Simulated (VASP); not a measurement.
# TlBr (Fm-3m) in VASP: settings compared

The runs below take TlBr through single point, electron localisation function, with LDA, BLYP.

Everything below comes from runs of VASP 6.6.1. Logs are shortened: lines on timing, memory, paths and dates and some standing lists are left out, and cuts for length are marked.

**1. The structure**

The structure is cubic, space group Fm-3m (No. 225). The conventional cell has a = 6.684 Å, b = 6.684 Å, c = 6.684 Å, α = 90.00°, β = 90.00°, γ = 90.00°. Around Tl (site symmetry m-3m) lie 6 Br at 3.34 Å. Br (site symmetry m-3m) has 6 Tl at 3.34 Å as nearest neighbours.

The cell comes from a database or a generator and needn't be the stable form of this composition.

**2. Single point, LDA**

Input file run.py:

```python
from ase.calculators.vasp import Vasp
from ase.dft.bandgap import bandgap
from ase.io import read

atoms = read('TlBr.cif')
calc = Vasp(
    directory='calc',
    xc='lda',
    pp='LDA',
    setups='materialsproject',
    prec='Accurate',
    encut=520,
    ediff=1e-06,
    ismear=0,
    sigma=0.05,
    lreal=False,
    lasph=True,
    nelm=100,
    algo='Normal',
    isif=2,
    lwave=False,
    lcharg=False,
    kpts=[7, 7, 7],
    gamma=True,
    nbands=17,
)
atoms.calc = calc

print('energy (eV):', atoms.get_potential_energy())
print('free energy (eV):', atoms.get_potential_energy(force_consistent=True))
print('forces (eV/A):')
print(atoms.get_forces())
print('stress (eV/A^3, Voigt):', atoms.get_stress())
print('Fermi level (eV):', calc.get_fermi_level())
gap, top, bottom = bandgap(calc)
print('band gap (eV):', gap, 'from (spin, k, band)', top, 'to', bottom)
```

Input file TlBr.cif:

```cif
data_TlBr
_cell_length_a 4.72636079
_cell_length_b 4.72636079
_cell_length_c 4.72636079
_cell_angle_alpha 60.00000000
_cell_angle_beta 60.00000000
_cell_angle_gamma 60.00000000
_space_group_name_H-M_alt 'P1'
_space_group_name_Hall 'P 1'
_space_group_IT_number 1
loop_
_space_group_symop_operation_xyz
'x,y,z'
loop_
_atom_site_label
_atom_site_type_symbol
_atom_site_symmetry_multiplicity
_atom_site_Wyckoff_symbol
_atom_site_fract_x
_atom_site_fract_y
_atom_site_fract_z
_atom_site_occupancy
Tl1 Tl 1 a 0.0000000000 0.0000000000 0.0000000000 1
Br1 Br 1 a 0.5000000000 0.5000000000 0.5000000000 1
```

Potentials or basis: VASP PAW LDA potentials, release 64 (Tl_d, Br).

The run is started by

```sh
$ python run.py
```

Output:

```text
energy (eV): -6.45190778
free energy (eV): -6.45190778
forces (eV/A):
[[ 0. -0.  0.]
 [-0.  0.  0.]]
stress (eV/A^3, Voigt): [0.01458402 0.01458402 0.01458402 0.         0.         0.        ]
Fermi level (eV): 1.22781477
band gap (eV): 2.2043 from (spin, k, band) (0, np.int64(3), np.int64(9)) to (0, np.int64(3), np.int64(10))
```

OUTCAR:

```text
ENCUT = 520.000000
   EDIFF = 1.00e-06
   PREC = Accurate
   ISIF = 2
   ISMEAR = 0
   NELM = 100
   LASPH = .TRUE.
   LREAL = .FALSE.

 ion  position               nearest neighbor table
   1  0.000  0.000  0.000-   2 3.34   2 3.34   2 3.34   2 3.34   2 3.34   2 3.34
   2  0.500  0.500  0.500-   1 3.34   1 3.34   1 3.34   1 3.34   1 3.34   1 3.34

  LATTYP: Found a face centered cubic cell.
 ALAT       =     6.6840835299

  Lattice vectors:

 A1 = (   4.7263607900,   0.0000000000,   0.0000000000)
 A2 = (   2.3631803950,   4.0931485116,   0.0000000000)
 A3 = (   2.3631803950,   1.3643828372,   3.8590574253)

Analysis of symmetry for initial positions (statically):
=====================================================================
 Subroutine PRICEL returns:
 Original cell was already a primitive cell.

 Routine SETGRP: Setting up the symmetry group for a
 face centered cubic supercell.

 Subroutine GETGRP returns: Found 48 space group operations
 (whereof 48 operations were pure point group operations)
 out of a pool of 48 trial point group operations.

The static configuration has the point symmetry O_h .

Analysis of symmetry for dynamics (positions and initial velocities):
=====================================================================
 Subroutine PRICEL returns:
 Original cell was already a primitive cell.

 Routine SETGRP: Setting up the symmetry group for a
 face centered cubic supercell.

 Subroutine GETGRP returns: Found 48 space group operations
 (whereof 48 operations were pure point group operations)
 out of a pool of 48 trial point group operations.

The dynamic configuration has the point symmetry O_h .

[... 119 lines left out ...]
   LHFCALC =     F    Hartree Fock is set to
   AEXX    =    0.0000 exact exchange contribution
   IVDW    =     0    specifies the selected vdW correction
   LEPSILON=     F    determine dielectric tensor
   LRPA    =     F    only Hartree local field effects (RPA)
 non-spin polarized calculation
 Gauss-broadening in eV      SIGMA  =   0.05
  energy-cutoff  :      520.00
  volume of cell :       74.66
 maximum number of plane-waves:      2017
   NGX = 17   NGY = 17   NGZ = 17

 number of electron      20.0000001 magnetization

 Free energy of the ion-electron system (eV)
  ---------------------------------------------------
  ext. energy  EPLUGINS =         0.00000000
  ---------------------------------------------------
  free energy    TOTEN  =        -6.45190778 eV

  energy without entropy =       -6.45190778  energy(sigma->0) =       -6.45190778

 E-fermi :   1.2278     XC(G=0):  -8.5012

 val. band max:        1.0145067416   @ k =   0.4286  -0.0000   0.0000
 cond. band min:       3.2188325244   @ k =   0.4286  -0.0000   0.0000
 fundamental gap:      2.2043257828
 Fermi energy:         1.2278147674

 k-point     1 :       0.0000    0.0000    0.0000
  band No.  band energies     occupation
      1     -12.6677      2.00000
      2      -8.8563      2.00000
      3      -8.8563      2.00000
      4      -8.8563      2.00000
      5      -8.8529      2.00000
      6      -8.8529      2.00000
[... 377 lines left out ...]
      4      -8.8392      2.00000
      5      -8.8169      2.00000
      6      -8.7806      2.00000
[... 9 lines left out ...]
     16      12.8063      0.00000
     17      13.2193      0.00000

------------------------ aborting loop because EDIFF is reached ----------------------------------------

  FORCE on cell =-STRESS in cart. coord.  units (eV):
  Direction    XX          YY          ZZ          XY          YZ          ZX
  --------------------------------------------------------------------------------------
  -------------------------------------------------------------------------------------
  Total       -1.0887865     -1.0887865     -1.0887865     -0.0000000     -0.0000000     -0.0000000
  in kB      -23.3661793    -23.3661793    -23.3661793     -0.0000000     -0.0000000     -0.0000000
  external PRESSURE =     -23.3661793 kB  Pullay stress =       0.0000000 kB

 VOLUME and BASIS-vectors are now :
 -----------------------------------------------------------------------------
  energy-cutoff  :      520.00
  volume of cell :       74.66
      direct lattice vectors                 reciprocal lattice vectors
     4.726360790  0.000000000  0.000000000     0.211579277 -0.122155353 -0.086376878
     2.363180395  4.093148512  0.000000000     0.000000000  0.244310705 -0.086376878
     2.363180395  1.364382837  3.859057425     0.000000000  0.000000000  0.259130635

 POSITION                                       TOTAL-FORCE (eV/Angst)
 -----------------------------------------------------------------------------------
      0.00000      0.00000      0.00000         0.000000     -0.000000      0.000000
      4.72636      2.72877      1.92953        -0.000000      0.000000      0.000000
 -----------------------------------------------------------------------------------
    total drift:                                0.000000      0.000000      0.000000

  FREE ENERGIE OF THE ION-ELECTRON SYSTEM (eV)
  ---------------------------------------------------
  free  energy   TOTEN  =        -6.4519077816 eV

  energy  without entropy=       -6.4519077816  energy(sigma->0) =       -6.45190778
```

INCAR:

```text
ENCUT = 520.000000
SIGMA = 0.050000
EDIFF = 1.00e-06
ALGO = Normal
PREC = Accurate
ISIF = 2
ISMEAR = 0
NBANDS = 17
NELM = 100
LASPH = .TRUE.
LCHARG = .FALSE.
LWAVE = .FALSE.
LREAL = .FALSE.
```

It took 10 s on 1 thread of Intel Xeon 6975P-C (Granite Rapids), shared host; peak memory 0.17 GiB.

What came out:

```yaml
Free_energy: -6.4519 eV
Pressure: -2.3 GPa
Band_gap_on_the_k_mesh: 2.20 eV, direct
```

Caveat: spin-orbit coupling is left out, which as a rule narrows the gap of such compounds by several tenths of an eV; an odd mesh through Γ misses points on the zone boundary, where band edges often lie. A hybrid or GW would open this gap; LDA tends to underestimate it.

**3. Electron localisation function, BLYP (volume scaled by 1.15)**

Input file INCAR:

```
  PREC = Accurate
  ENCUT = 520
  EDIFF = 1E-6
  ISMEAR = 0
  SIGMA = 0.1
  LREAL = F
  LASPH = T
  NELM = 80
  ALGO = Normal
  ISIF = 2
  LWAVE = F
  LCHARG = T
  GGA = B5
  ALDAX = 1.0
  AGGAX = 1.0
  AGGAC = 1.0
  ALDAC = 0.0
  LELF = T
```

Input file TlBr.cif:

```cif
data_TlBr
_cell_length_a 7.00284448
_cell_length_b 7.00284448
_cell_length_c 7.00284448
_cell_angle_alpha 90.00000000
_cell_angle_beta 90.00000000
_cell_angle_gamma 90.00000000
_space_group_name_H-M_alt 'Fm-3m'
_space_group_name_Hall '-F 4 2 3'
_space_group_IT_number 225
loop_
_space_group_symop_operation_xyz
'x,y,z'
'-x,-y,-z'
'-y,x,z'
'y,-x,-z'
'-x,-y,z'
'x,y,-z'
'y,-x,z'
'-y,x,-z'
'x,-y,-z'
'-x,y,z'
'-y,-x,-z'
'y,x,z'
'-x,y,-z'
'x,-y,z'
'y,x,-z'
'-y,-x,z'
'z,x,y'
'-z,-x,-y'
'z,-y,x'
'-z,y,-x'
'z,-x,-y'
'-z,x,y'
'z,y,-x'
'-z,-y,x'
'-z,x,-y'
'z,-x,y'
'-z,-y,-x'
'z,y,x'
'-z,-x,y'
'z,x,-y'
'-z,y,x'
'z,-y,-x'
'y,z,x'
'-y,-z,-x'
'x,z,-y'
'-x,-z,y'
'-y,z,-x'
'y,-z,x'
'-x,z,y'
'x,-z,-y'
'-y,-z,x'
'y,z,-x'
'-x,-z,-y'
'x,z,y'
'y,-z,-x'
'-y,z,x'
'x,-z,y'
'-x,z,-y'
'x,y+1/2,z+1/2'
'-x,-y+1/2,-z+1/2'
'-y,x+1/2,z+1/2'
[... 62 lines left out ...]
'-z+1/2,-x,-y+1/2'
'z+1/2,-y,x+1/2'
'-z+1/2,y,-x+1/2'
'z+1/2,-x,-y+1/2'
'-z+1/2,x,y+1/2'
'z+1/2,y,-x+1/2'
'-z+1/2,-y,x+1/2'
'-z+1/2,x,-y+1/2'
'z+1/2,-x,y+1/2'
'-z+1/2,-y,-x+1/2'
'z+1/2,y,x+1/2'
'-z+1/2,-x,y+1/2'
'z+1/2,x,-y+1/2'
'-z+1/2,y,x+1/2'
'z+1/2,-y,-x+1/2'
'y+1/2,z,x+1/2'
'-y+1/2,-z,-x+1/2'
'x+1/2,z,-y+1/2'
'-x+1/2,-z,y+1/2'
'-y+1/2,z,-x+1/2'
'y+1/2,-z,x+1/2'
'-x+1/2,z,y+1/2'
'x+1/2,-z,-y+1/2'
'-y+1/2,-z,x+1/2'
'y+1/2,z,-x+1/2'
'-x+1/2,-z,-y+1/2'
'x+1/2,z,y+1/2'
'y+1/2,-z,-x+1/2'
'-y+1/2,z,x+1/2'
'x+1/2,-z,y+1/2'
'-x+1/2,z,-y+1/2'
'x+1/2,y+1/2,z'
'-x+1/2,-y+1/2,-z'
'-y+1/2,x+1/2,z'
'y+1/2,-x+1/2,-z'
'-x+1/2,-y+1/2,z'
'x+1/2,y+1/2,-z'
'y+1/2,-x+1/2,z'
'-y+1/2,x+1/2,-z'
'x+1/2,-y+1/2,-z'
'-x+1/2,y+1/2,z'
'-y+1/2,-x+1/2,-z'
'y+1/2,x+1/2,z'
'-x+1/2,y+1/2,-z'
'x+1/2,-y+1/2,z'
'y+1/2,x+1/2,-z'
'-y+1/2,-x+1/2,z'
'z+1/2,x+1/2,y'
'-z+1/2,-x+1/2,-y'
'z+1/2,-y+1/2,x'
'-z+1/2,y+1/2,-x'
'z+1/2,-x+1/2,-y'
'-z+1/2,x+1/2,y'
'z+1/2,y+1/2,-x'
'-z+1/2,-y+1/2,x'
'-z+1/2,x+1/2,-y'
'z+1/2,-x+1/2,y'
'-z+1/2,-y+1/2,-x'
'z+1/2,y+1/2,x'
'-z+1/2,-x+1/2,y'
'z+1/2,x+1/2,-y'
'-z+1/2,y+1/2,x'
'z+1/2,-y+1/2,-x'
'y+1/2,z+1/2,x'
'-y+1/2,-z+1/2,-x'
'x+1/2,z+1/2,-y'
'-x+1/2,-z+1/2,y'
'-y+1/2,z+1/2,-x'
'y+1/2,-z+1/2,x'
'-x+1/2,z+1/2,y'
'x+1/2,-z+1/2,-y'
'-y+1/2,-z+1/2,x'
'y+1/2,z+1/2,-x'
'-x+1/2,-z+1/2,-y'
'x+1/2,z+1/2,y'
'y+1/2,-z+1/2,-x'
'-y+1/2,z+1/2,x'
'x+1/2,-z+1/2,y'
'-x+1/2,z+1/2,-y'
loop_
_atom_site_label
_atom_site_type_symbol
_atom_site_symmetry_multiplicity
_atom_site_Wyckoff_symbol
_atom_site_fract_x
_atom_site_fract_y
_atom_site_fract_z
_atom_site_occupancy
Tl1 Tl 4 a 0.0000000000 0.0000000000 0.0000000000 1
Br1 Br 4 b 0.5000000000 0.0000000000 0.0000000000 1
```

Input file KPOINTS:

```
Automatic mesh
0
Gamma
  4 4 4
```

Input file POSCAR:

```
Tl Br
 1.0000000000000000
     7.0028444800000003    0.0000000000000000    0.0000000000000000
     0.0000000000000000    7.0028444800000003    0.0000000000000000
     0.0000000000000000    0.0000000000000000    7.0028444800000003
 Tl  Br 
   4   4
Cartesian
  0.0000000000000000  0.0000000000000000  0.0000000000000000
  0.0000000000000000  3.5014222400000001  3.5014222400000001
  3.5014222400000001  0.0000000000000000  3.5014222400000001
  3.5014222400000001  3.5014222400000001  0.0000000000000000
  3.5014222400000001  0.0000000000000000  0.0000000000000000
  0.0000000000000000  3.5014222400000001  0.0000000000000000
  0.0000000000000000  0.0000000000000000  3.5014222400000001
  3.5014222400000001  3.5014222400000001  3.5014222400000001
```

Potentials or basis: VASP PAW PBE potentials, release 64 (Tl_d, Br).

The run is started by

```sh
$ ase convert -i cif -o vasp TlBr.cif POSCAR
$ cat potpaw_PBE.64/Tl_d/POTCAR potpaw_PBE.64/Br/POTCAR > POTCAR
$ mpirun -np 1 vasp_std > vasp.out
```

It took 2.1 min on 1 thread of Intel Xeon 6975P-C (Granite Rapids), shared host; peak memory 0.46 GiB.

It converged, with:

```yaml
Free_energy: -20.4532 eV
Pressure: -0.2 GPa
Band_gap_on_the_k_mesh: 2.57 eV
```

Levels at points of the mesh, in eV from the valence-band top:
| k point | band 38 | band 39 | band 40 | band 41 | band 42 | band 43 |
| --- | --- | --- | --- | --- | --- | --- |
| (0.00, 0.00, 0.00) | -0.99 | -0.99 | -0.99 | 5.00 | 5.00 | 5.00 |
| (0.50, 0.00, 0.00) | -0.65 | -0.52 | -0.52 | 3.78 | 3.78 | 3.99 |
| (0.50, 0.50, 0.00) | -0.28 | -0.28 | -0.28 | 3.18 | 3.18 | 3.18 |
| (0.50, 0.50, 0.50) | 0.00 | 0.00 | 0.00 | 2.57 | 2.57 | 2.57 |

Caveat: the PAW data sets were made with another functional, which shifts forces and pressure a little; spin-orbit coupling is left out, which as a rule narrows the gap of such compounds by several tenths of an eV.
